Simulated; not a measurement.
## Trial inputs on HgPd

All trials start from this input:

```yaml
crystal:
  lattice:
    - [3.0299525574, 0.0, 0.0]
    - [0.0, 3.0299525574, 0.0]
    - [0.0, 0.0, 3.692]
  atoms:
    - { symbol: Hg, position: [0.0, 0.0, 0.0] }
    - { symbol: Pd, position: [0.5, 0.5, 0.5] }
basis:
  ecutwfc: 420
kpoints:
  mp_grid: { grid: [6, 6, 4] }
hamiltonian:
  xc: pbe
scf:
  occupations: { method: gaussian, width: 0.1 }
output:
  forces: true
  stress: true
  eigenvalues: true
```

Command:

```bash
dft run input.yaml --threads 1 --pin off --max-ram 1331MiB --backend cpu --events-out ev --progress --plain --runs-dir out
```

The run converges in 6 SCF iterations on 30 irreducible k-points: pressure 8.18 GPa, no gap.

Settings here are deliberately varied, not converged. Each trial's input is given as a difference from the reference's; energies are extrapolated to zero smearing where there is one, and pressure is positive in compression. Charged cells sit in a uniform background, and their pressures hang on that convention.

Trial 1:

```diff
 crystal:
   atoms:
-    - { symbol: Pd, position: [0.5, 0.5, 0.5] }
+    - { symbol: Pd, position: [0.5, 0.5, 0.5], spin: 1.0 }
 kpoints:
-  mp_grid: { grid: [6, 6, 4] }
+  mp_grid: { grid: [2, 2, 1], shift: [0.5, 0.5, 0] }
 scf:
+  lower_state_search: "off"
+  n_extra_bands: 8
 output:
+  populations: true
+magnetization:
+  spin_polarized: true
```

The run converges in 14 SCF iterations on 1 irreducible k-point: energy 1.26 eV per atom below the reference, pressure -3.83 GPa, gap on the sampled k-points 5.48 eV (the reference is a metal, so it comes from the sampling or the changed settings), cell moment 0.00 μB. It warns that the starting moments were lost.

Trial 2:

```diff
 crystal:
   atoms:
-    - { symbol: Pd, position: [0.5, 0.5, 0.5] }
+    - { symbol: Pd, position: [0.5, 0.5] }
 kpoints:
-  mp_grid: { grid: [6, 6, 4] }
+  mp_grid: { kspacing: 0.93 }
+  mesh: [4, 4, 4]
 scf:
+  eigensolver: { real_solve: false }
+  max_iter: 71
```

The program refuses the input:

```text
Error: YAML parse error: error: line 8 column 21: invalid length 2, expected an array of length 3
```

Next try, with these keys changed back:

```diff
 crystal:
   atoms:
-    - { symbol: Pd, position: [0.5, 0.5] }
+    - { symbol: Pd, position: [0.5, 0.5, 0.5] }
```

The program refuses the input:

```text
Error: YAML parse error: error: line 13 column 3: unknown field `mesh`, expected one of mp_grid, list, band_path, initial_grid, further_shifts
```

Next try, without the unknown key:

```diff
 kpoints:
-  mesh: [4, 4, 4]
```

The run converges in 6 SCF iterations on 6 irreducible k-points: energy 114 meV per atom below the reference, pressure 6.01 GPa, no gap.

Trial 3:

```diff
 basis:
-  ecutwfc: 420
+  ecutwfc: 500
 kpoints:
-  mp_grid: { grid: [6, 6, 4] }
+  mp_grid: { grid: [6, 1, 1] }
 hamiltonian:
-  xc: pbe
+  xc: r2scan
```

The run converges in 8 SCF iterations on 4 irreducible k-points: pressure -13.16 GPa, gap on the sampled k-points 1.53 eV (the reference is a metal, so it comes from the sampling or the changed settings). It warns that the mesh lowers the symmetry.

Trial 4:

```diff
 kpoints:
-  mp_grid: { grid: [6, 6, 4] }
+  mp_grid: { kspacing: 0.45 }
```

The run converges in 6 SCF iterations on 18 irreducible k-points: energy 13.7 meV per atom below the reference, pressure 8.08 GPa, no gap.

Trial 5 (volume scaled):

```diff
 crystal:
   lattice:
-    - [3.0299525574, 0.0, 0.0]
-    - [0.0, 3.0299525574, 0.0]
-    - [0.0, 0.0, 3.692]
+    - [2.7626480661, 0.0, 0.0]
+    - [0.0, 2.7626480661, 0.0]
+    - [0.0, 0.0, 3.3662892296]
```

The run converges in 6 SCF iterations on 30 irreducible k-points: energy 1.11 eV per atom above the reference, pressure 102 GPa, no gap.

Trial 6:

```diff
 hamiltonian:
-  xc: pbe
+  xc: blyp
 output:
+  dos: { projected: true }
```

The run converges in 7 SCF iterations on 30 irreducible k-points: pressure 17.98 GPa, no gap.

Trial 7 (volume scaled):

```diff
 crystal:
   lattice:
-    - [3.0299525574, 0.0, 0.0]
-    - [0.0, 3.0299525574, 0.0]
-    - [0.0, 0.0, 3.692]
+    - [2.8991489617, 0.0, 0.0]
+    - [0.0, 2.8991489617, 0.0]
+    - [0.0, 0.0, 3.5326156973]
-basis:
-  ecutwfc: 420
+basis: {}
 kpoints:
-  mp_grid: { grid: [6, 6, 4] }
+  mp_grid: { kspacing: 1.3 }
 hamiltonian:
+  pseudopotentials: { kind: nc }
 scf:
-  occupations: { method: gaussian, width: 0.1 }
+  occupations: { method: methfessel_paxton, width: 0.33 }
+  mixing: { ndim: 1, preconditioner: ldos }
+  initial_density: { chi_scale: 0, normalization: atom }
+  convergence: { dr2_threshold: "1e-8 eV" }
+  max_iter: 56
+magnetization:
+  spin_polarized: true
+  initial_magnetization: 6.0
```

It warns that the SCF threshold is loose for the stress. The run stops unconverged after 56 SCF iterations:

```text
Error: did not converge after 56 iterations: magnetization_residual = 1.21e-7 (threshold 1.00e-8), under the density mixer `msr1`, which `scf.mixing.algorithm: auto` chose by the deck's other keys (type `scf.mixing.algorithm: msr1` to keep it); raise `scf.max_iter` …
```

Trial 8:

```diff
+total_charge: 12
 scf:
+  max_iter: 89
```

The run converges in 35 SCF iterations on 30 irreducible k-points: pressure -150 GPa (with the neutralising background of the charged cell), no gap.

Trial 9:

```diff
 kpoints:
-  mp_grid: { grid: [6, 6, 4] }
+  mp_grid: { kspacing: 0.39 }
 hamiltonian:
+  dispersion: d3bjatm
 scf:
-  occupations: { method: gaussian, width: 0.1 }
+  occupations: { method: methfessel_paxton }
```

The run converges in 5 SCF iterations on 30 irreducible k-points: pressure 3.39 GPa, no gap.

Trial 10 (atoms moved):

```diff
 crystal:
   atoms:
-    - { symbol: Hg, position: [0.0, 0.0, 0.0] }
-    - { symbol: Pd, position: [0.5, 0.5, 0.5] }
+    - { symbol: Hg, position: [-0.1519374447, 0.0065049466, 0.0904563146] }
+    - { symbol: Pd, position: [0.5189772686, 0.5912964654, 0.6209882946] }
 basis:
-  ecutwfc: 420
+  ecutwfc: 320
 kpoints:
-  mp_grid: { grid: [6, 6, 4] }
+  mp_grid: { kspacing: 0.68 }
 hamiltonian:
-  xc: pbe
+  xc: lda
 scf:
+  max_iter: 30
+  convergence: { dr2_threshold: "1e-8 eV" }
```

The run converges in 8 SCF iterations on 26 irreducible k-points: pressure 14.31 GPa, largest force 3.973 eV/Å, no gap. It warns that the cutoff lies under the recommended one, 420 eV for these potentials; that the SCF threshold is loose for the stress.

Trial 11:

```diff
 hamiltonian:
-  xc: pbe
+  xc: tpss
 scf:
+  max_iter: 93
```

The program refuses the input:

```text
Error: YAML parse error: error: line 14 column 7: hamiltonian.xc: unknown variant `tpss`, expected one of `lda`, `lda-pw`, `pw92`, `pbe`, `pbesol`, `rpbe`, `revpbe`, `blyp`, `pbe0`, `revpbe0`, `b3lyp`, `b3lyp5`, `hse06`, `wpbeh`, `hiss`, `lc_wpbe`, `cam_b3lyp`, `hf`, `r2scan` …
```

Trial 12:

```diff
 crystal:
   atoms:
-    - { symbol: Pd, position: [0.5, 0.5, 0.5] }
+    - { symbol: Pd2+, position: [0.5, 0.5, 0.5] }
 kpoints:
-  mp_grid: { grid: [6, 6, 4] }
+  mp_grid: { grid: [2, 2, 2], shift: [0.5, 0.5, 0.5] }
 scf:
+  max_iter: 30
+  convergence: { dr2_threshold: "1e-4 eV" }
```

The program refuses the input:

```text
Error: YAML parse error: error: line 8 column 17: `Pd2+` is not an element symbol (H … Og, case-exact)
```

Next try, with these keys changed back:

```diff
 crystal:
   atoms:
-    - { symbol: Pd2+, position: [0.5, 0.5, 0.5] }
+    - { symbol: Pd, position: [0.5, 0.5, 0.5] }
```

The run converges in 6 SCF iterations on 1 irreducible k-point: energy 701 meV per atom below the reference, pressure -0.17 GPa, gap on the sampled k-points 4.46 eV (the reference is a metal, so it comes from the sampling or the changed settings). It warns that the SCF threshold is loose for the forces; that the SCF threshold is loose for the stress.